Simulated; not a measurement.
**What is wrong with this input? (In₂Se₃)**

Someone meant to compute In₂Se₃ with PBE, plane waves and PAW and wrote this input.

```yaml
crystal:
  lattice:
    - [3.9754087609, 0.0, 0.0]
    - [1.986098734, 3.4440312671, 0.0]
    - [0.0164400351, 0.028333768, 9.864078364]
  atoms:
    - { symbol: In, position: [0.33315194, 0.33416877, 0.8103707] }
    - { symbol: In, position: [0.66684806, 0.66583123, 0.1896293] }
    - { symbol: Se, position: [0.0, 0.0, 0.0] }
    - { symbol: Se, position: [0.3334388, 0.33118431, 0.32365472] }
    - { symbol: Se, position: [0.6665612, 0.66881569, 0.67634528] }
basis:
  ecutwfc: 420
kpoints:
  mp_grid: { grid: [10, 10, 4] }
hamiltonian:
  xc: hse
scf:
  occupations: { method: gaussian, width: 0.01 }
output:
  forces: true
  stress: true
  eigenvalues: true
```

Command:

```bash
dft run input.yaml --threads 1 --pin off --max-ram 2560MiB --backend cpu --events-out ev --progress --plain --runs-dir out
```

From the log:

```text
Error: YAML parse error: error: line 17 column 7: hamiltonian.xc: unknown variant `hse`, expected one of `lda`, `lda-pw`, `pw92`, `pbe`, `pbesol`, `rpbe`, `revpbe`, `blyp`, `pbe0`, `revpbe0`, `b3lyp`, `b3lyp5`, `hse06`, `wpbeh`, `hiss`, `lc_wpbe`, `cam_b3lyp`, `hf`, `r2scan`, `r2scanh`, `r2scan0`, `r2scan50`
  --> <input>:17:7
   |
15 |   mp_grid: { grid: [10, 10, 4] }
16 | hamiltonian:
17 |   xc: hse
   |       ^ hamiltonian.xc: unknown variant `hse`, expected one of `lda`, `lda-pw`, `pw92`, `pbe`, `pbesol`, `rpbe`, `revpbe`, `blyp`, `pbe0`, `revpbe0`, `b3lyp`, `b3lyp5`, `hse06`, `wpbeh`, `hiss`, `lc_wpbe`, `cam_b3lyp`, `hf`, `r2scan`, `r2scanh`, `r2scan0`, `r2scan50`
18 | scf:
19 |   occupations: { method: gaussian, width: 0.01 }
   |
```

**Question.** Which fault does the input hold?
A. Lattice vectors in bohr read as angstrom
B. A charge on a gapped cell under fixed occupations
C. A functional's name that the program doesn't know
D. One k-point for a metal
E. No empty bands beside a smearing

**Answer.** C. The name isn't in the program's list. The cure is a listed name.

Fix:

```diff
 hamiltonian:
-  xc: hse
+  xc: pbe
```

The mended run converges, with a pressure of 1.82 GPa, a largest force of 0.238 eV/Å, a gap on the mesh of 0.25 eV.

Time of the mended run: 2.7 min on 1 thread of AMD EPYC (Zen 3), with other jobs on the host, peak memory 0.98 GiB.